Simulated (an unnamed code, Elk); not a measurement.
## Band table of Li

```
Li
1.0
     0.00000    2.20200    2.20200
     2.20200    0.00000    2.20200
     2.20200    2.20200    0.00000
Li
1
Cartesian
  0.0000 0.0000 0.0000
```

The cell is COD entry 9008473, as deposited and not checked against the literature; nothing was relaxed.

Theory: DFT, PBE, all-electron APW+lo, Dirac cores, scalar-relativistic bands in Elk 11.2.3 with local patches.

The runs use a Γ-centred 11×11×11 k mesh, Fermi–Dirac smearing of 0.0272 eV, R·Kmax = 8 on the mean sphere radius, lmax = 10, no spin polarisation; the unnamed code's LAPW agrees with Elk's plain run of this crystal in finding no gap (where the two part, Elk's levels and gaps are left out).

Path points, in fractions of the reciprocal vectors: Γ (0.000, 0.000, 0.000), X (0.500, 0.000, 0.500), U (0.625, 0.250, 0.625), K (0.375, 0.375, 0.750), L (0.500, 0.500, 0.500), W (0.500, 0.250, 0.750). Levels in eV from the Fermi level; bands 2 to 5, counted from the lowest band of the run. The gap is zero.

```
# k(1/Å) point b2 b3 b4 b5
0.000 Γ -3.57 13.77 13.77 13.77
0.068 - -3.56 13.67 13.67 13.77
0.136 - -3.52 13.39 13.39 13.77
0.204 - -3.45 13.00 13.00 13.76
0.272 - -3.36 12.57 12.57 13.75
0.340 - -3.24 12.11 12.11 13.72
0.408 - -3.09 11.67 11.67 13.68
0.476 - -2.92 11.23 11.23 13.57
0.544 - -2.72 10.81 10.81 13.21
0.611 - -2.49 10.42 10.42 12.75
0.679 - -2.23 10.05 10.05 11.95
0.747 - -1.95 9.72 9.72 11.06
0.815 - -1.64 9.41 9.41 10.17
0.883 - -1.30 9.13 9.13 9.29
0.951 - -0.94 8.44 8.89 8.89
1.019 - -0.56 7.63 8.67 8.67
1.087 - -0.16 6.87 8.49 8.49
1.155 - 0.25 6.16 8.34 8.35
1.223 - 0.66 5.51 8.23 8.23
1.291 - 1.03 4.97 8.15 8.15
1.359 - 1.31 4.59 8.10 8.10
1.427 X 1.43 4.45 8.08 8.08
1.490 - 1.44 4.44 7.89 8.09
1.553 - 1.48 4.42 7.47 8.14
1.616 - 1.56 4.37 7.00 8.21
1.679 - 1.66 4.26 6.57 8.31
1.742 - 1.80 4.06 6.25 8.43
1.805 - 1.96 3.75 6.07 8.58
1.868 - 2.15 3.36 6.02 8.77
1.931 U 2.38 2.90 6.06 8.97
1.998 - 2.40 2.82 6.07 8.99
2.066 - 2.33 2.87 6.05 8.94
2.133 - 2.23 2.97 6.02 8.84
2.200 - 2.15 3.08 5.98 8.73
2.267 - 2.09 3.16 5.94 8.65
2.334 - 2.05 3.20 5.92 8.60
2.402 - 2.05 3.20 5.92 8.60
2.469 - 2.09 3.16 5.94 8.65
2.536 - 2.15 3.08 5.98 8.73
2.603 - 2.23 2.97 6.02 8.84
2.670 - 2.33 2.87 6.05 8.94
2.738 - 2.40 2.82 6.07 8.99
2.805 K 2.38 2.90 6.06 8.97
2.874 - 2.38 2.65 6.18 9.23
2.942 - 1.86 2.96 6.34 9.52
3.011 - 1.35 3.31 6.55 9.83
3.080 - 0.85 3.69 6.80 10.17
3.149 - 0.38 4.11 7.07 10.54
3.217 - -0.07 4.56 7.37 10.93
3.286 - -0.49 5.04 7.69 11.34
3.355 - -0.89 5.56 8.03 11.76
3.424 - -1.26 6.11 8.39 12.18
3.493 - -1.60 6.69 8.77 12.58
3.561 - -1.92 7.31 9.18 12.96
3.630 - -2.21 7.95 9.60 13.28
3.699 - -2.47 8.62 10.04 13.54
3.768 - -2.70 9.32 10.50 13.72
3.837 - -2.90 10.03 10.98 13.82
3.905 - -3.08 10.76 11.47 13.86
3.974 - -3.23 11.49 11.97 13.86
4.043 - -3.35 12.19 12.46 13.85
4.112 - -3.45 12.82 12.93 13.82
4.180 - -3.52 13.33 13.35 13.79
4.249 - -3.56 13.66 13.66 13.78
4.318 Γ -3.57 13.77 13.77 13.77
4.383 - -3.56 13.63 13.74 13.74
4.448 - -3.52 13.23 13.66 13.66
4.513 - -3.46 12.64 13.54 13.54
4.578 - -3.38 11.93 13.39 13.39
4.643 - -3.27 11.15 13.23 13.23
4.708 - -3.13 10.36 13.07 13.07
4.773 - -2.98 9.56 12.91 12.91
4.838 - -2.79 8.77 12.77 12.77
4.903 - -2.59 8.00 12.64 12.64
4.968 - -2.36 7.25 12.52 12.52
5.033 - -2.11 6.53 12.42 12.42
5.098 - -1.84 5.84 12.34 12.34
5.163 - -1.55 5.18 12.27 12.27
5.228 - -1.24 4.56 12.22 12.22
5.293 - -0.93 4.00 12.18 12.18
5.359 - -0.62 3.49 12.15 12.15
5.424 - -0.35 3.07 12.13 12.13
5.489 - -0.14 2.78 12.12 12.12
5.554 L -0.06 2.68 12.11 12.11
5.621 - -0.05 2.68 12.02 12.04
5.688 - 0.01 2.70 11.78 11.80
5.755 - 0.09 2.73 11.39 11.44
5.823 - 0.21 2.76 10.82 11.05
5.890 - 0.36 2.81 10.16 10.64
5.957 - 0.54 2.87 9.46 10.24
6.024 - 0.76 2.93 8.75 9.86
6.092 - 1.01 2.99 8.05 9.50
6.159 - 1.30 3.06 7.37 9.18
6.226 - 1.61 3.13 6.70 8.89
6.293 - 1.96 3.19 6.07 8.65
6.361 - 2.33 3.24 5.48 8.46
6.428 - 2.73 3.29 4.92 8.31
6.495 - 3.11 3.31 4.44 8.23
6.562 W 3.32 3.32 4.20 8.20
6.627 - 2.99 3.68 4.20 8.19
6.692 - 2.70 4.07 4.22 8.19
6.757 - 2.43 4.24 4.49 8.18
6.822 - 2.20 4.27 4.93 8.17
6.887 - 1.99 4.30 5.41 8.15
6.952 - 1.82 4.33 5.90 8.13
7.016 - 1.68 4.37 6.42 8.12
7.081 - 1.57 4.40 6.95 8.10
7.146 - 1.49 4.42 7.46 8.09
7.211 - 1.44 4.44 7.89 8.08
7.276 X 1.43 4.45 8.08 8.08
```

Wall-clock times: unnamed code, 2.4 s, on one thread of AMD EPYC 7B13 (Zen 3) or Arm Neoverse N1 (where recorded). The times give a sense of scale. Some hosts were shared with other jobs. The unnamed code was a development build.
